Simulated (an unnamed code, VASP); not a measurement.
# One calculation of CaS, two programs

```
Ca S
1.0
     0.00000    2.84300    2.84300
     2.97093    0.00000    2.84300
     2.97093    2.84300    0.00000
Ca S
1 1
Direct
  0.00000 0.00000 0.00000
  0.50000 0.50000 0.50000
```

Change from the starting cell: strain +0.0450 x Voigt [1, 0, 0, 0, 0, 0], atoms carried along.

Alike in both runs: task single point; functional PBEsol; k mesh 8 × 8 × 8; occupations gaussian, width 0.05 eV; no spin polarisation.

```csv
,VASP,unnamed code
version,VASP 6.6.1,unnamed code
potentials or method,"VASP PAW PBE potentials, release 64 (Ca_sv, S)","scalar-relativistic, plane waves, PAW"
plane-wave cutoff (eV),520,420
valence electrons in the cell,16,16
```

```tsv
	VASP	unnamed code	unnamed code less VASP
gap on the k mesh at the Fermi level (eV)	2.31	2.32	+0.006
least direct gap on the mesh (eV)	3.04	3.04	+0.004
pressure (GPa)	-3.4	-3.6	-0.15
largest component of the traceless stress (GPa)	2.16	2.11	-0.049
```

The functional is the same, so the differences come from potentials, cutoffs and numerics.

Caveats: the PAW data sets were made with another functional, which shifts forces and pressure a little (VASP). A k mesh can miss the band edges.

Time and hardware:

- unnamed code: 3.8 s of wall time on 1 thread of an Arm Neoverse N1, started by `dft run input.yaml --threads 1 --pin off --max-ram 1228MiB --backend cpu --events-out ev --progress --plain --runs-dir out`.

Each run was timed once on a host shared with other jobs, which can slow it. A time includes anything else that the run computed. The unnamed code was a development build. These times show the scale of the cost.
